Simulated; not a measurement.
# Two states of NiF₂

```
Ni F
1.0
     4.58812    0.00000    0.00000
     0.00000    4.58812    0.00000
     0.00000    0.00000    3.04217
Ni F
2 4
Cartesian
  0.0000 0.0000 0.0000
  2.2941 2.2941 1.5211
  1.3856 1.3856 0.0000
  0.9084 3.6797 1.5211
  3.2025 3.2025 0.0000
  3.6797 0.9084 1.5211
```

Method: r2SCAN, with U_eff = 1.52 eV on Ni d (all-electron-ortho-atomic projectors); PAW, plane waves to 500 eV, 5×5×8 Γ-centred mesh, fermi-dirac occupations (width 0.1 eV), atoms fixed.

State A: Ni1 up, Ni2 up (collinear spin). State B: Ni1 up, Ni2 down (collinear spin).

Task: Which state is lower, and how do they differ?

Result: State B is lower by 8.9 meV an atom at zero smearing.

```tsv
state	free energy (meV/atom)	largest moment in a small sphere (μB)	net moment (μB/cell)	gap on mesh (eV)	pressure (GPa)	largest force (eV/Å)
A	8.9	1.74	4.00	3.58	5.7	0.07
B	0.0	1.72	0.00	4.25	5.3	0.04
```

Origin: a database entry at a rescaled volume. Caveats: gaps of Fe, Co and Ni magnets come out low on these datasets; an odd or shifted mesh can miss the band edges, so this level's true gap may be smaller.

Run times: of two timed runs behind this (inputs of 6 atoms), the shorter took 2.3 min of wall time and the longer 2.4 min, on one thread (processor not recorded). The program was a development build.
